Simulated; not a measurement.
Crystal: BiBrO.

```
Bi Br O
1.0
     3.91600    0.00000    0.00000
     0.00000    3.91600    0.00000
     0.00000    0.00000    8.07700
Bi Br O
2 2 2
Direct
  0.50000 0.00000 0.84600
  0.00000 0.50000 0.15400
  0.50000 0.00000 0.34700
  0.00000 0.50000 0.65300
  0.50000 0.50000 0.00000
  0.00000 0.00000 0.00000
```

* Program: an electronic-structure code
* Task: single point
* Functional: PBEsol
* Potentials or basis: built-in PAW
* Cutoff: 420 eV (not typed: the program's choice for these potentials)
* k mesh: 7 × 7 × 4
* Occupations: fermi-dirac, width 0.05 eV
* Spin: no spin polarisation

On this cell: pressure 0.0 GPa; largest force 0.158 eV/Å; band gap on the k mesh 2.08 eV, indirect (least direct gap 2.27 eV).

The same run follows on a disturbed copy (atoms moved at random, drawn with an rms of 0.05 Å):

```
Bi Br O
1.0
     3.91600    0.00000    0.00000
     0.00000    3.91600    0.00000
     0.00000    0.00000    8.07700
Bi Br O
2 2 2
Direct
  0.49895 0.99835 0.83958
  0.00931 0.50260 0.14946
  0.51307 0.99770 0.34601
  0.00121 0.49586 0.65251
  0.50133 0.50282 0.99471
  0.01812 0.00391 0.99955
```

Problem. What changes?

Solution. The energy moves by +4.0 meV/atom; pressure -0.1 GPa; largest force 0.497 eV/Å; band gap on the k mesh 2.08 eV, indirect (least direct gap 2.28 eV).

Forces in eV/Å, atoms in the order of the input:
```
Bi   0.109  0.059  0.143
Bi  -0.039  0.008  0.234
Br  -0.064  0.028 -0.155
Br   0.098  0.046  0.055
O    0.302 -0.053 -0.003
O   -0.405 -0.088 -0.274
```

Stress tensor (GPa, compression positive):
```
-0.32 -0.01 -0.70
-0.01  0.09 -0.13
-0.70 -0.13  0.01
```

Caveats: odd divisions of the mesh miss points on the zone boundary, where band edges often lie, so the gap on the mesh can be too wide; spin-orbit coupling is left out, which as a rule narrows the gap of such compounds by several tenths of an eV; the PAW data sets come from PBE, with cores solved anew for the run's functional, which leaves a small shift of forces and pressure.

A k mesh can miss the band edges.

Of two timed runs behind this (PBEsol single point; inputs of 6 atoms), the shorter took 7.1 s of wall time and the longer 36 s, on one thread of Intel Xeon at 2.3 GHz. Launch command: `dft run input.yaml --threads 1 --pin off --max-ram 3584MiB --backend cpu --events-out ev --progress --plain --runs-dir out`. The hosts were shared with other jobs. The program was a development build.
